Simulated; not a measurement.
What moves the pressure of TlI?

```xyz
2
Lattice="4.1980 0.0000 0.0000 0.0000 4.1980 0.0000 0.0000 0.0000 4.1980" Properties=species:S:1:pos:R:3 pbc="T T T"
Tl    0.0000    0.0000    0.0000
I     2.0990    2.0990    2.0990
```

Atom numbers follow the list: Tl1, I2.

The conventional cell has a = 4.198 Å, b = 4.198 Å, c = 4.198 Å, α = 90.00°, β = 90.00°, γ = 90.00°. Around Tl (atom 1) lie 8 I at 3.64 Å. I (atom 2) has 8 Tl at 3.64 Å as nearest neighbours.

The cell is COD entry 9008795, as deposited and not checked against the literature; nothing was relaxed.

Computed with an electronic-structure code, DFT, PBE, all-electron LAPW, scalar-relativistic.

Sampling and basis: a Γ-centred 6×6×6 k mesh, Fermi–Dirac smearing of 0.03 eV, basis error target 0.5 meV/atom, no spin polarisation.

Spin–orbit coupling is off unless a change turns it on.

In this reference run the pressure is 1.2 GPa (positive in compression). Each change below is made alone, on the same k mesh, with fractional coordinates held unless an atom is moved; x, y and z are the Cartesian axes.

One change shifts the pressure by -3.3 GPa. Which?
A. no relativity
B. volume scaled by 0.975
C. volume scaled by 1.025
D. atom 1 (Tl) moved by (0.0000, 0.0000, 0.0800) Å
E. functional lda
F. functional pbesol

E. The others give: atom 1 (Tl) moved by (0.0000, 0.0000, 0.0800) Å, 0.0 GPa; functional pbesol, -2.1 GPa; volume scaled by 0.975, +0.6 GPa; volume scaled by 1.025, -0.5 GPa; no relativity, +1.0 GPa.

Timing: 7 timed runs behind this (inputs of 2 atoms) needed 7.2 to 26 s of wall time each (median 8.1 s), on one thread of various AMD EPYC, Arm Neoverse and Intel Xeon processors. Launch command: `dft run input.yaml --threads 1 --pin off --max-ram 2048MiB --backend cpu --events-out ev --progress --plain --runs-dir out`. The hosts were shared, and the program was a development build.
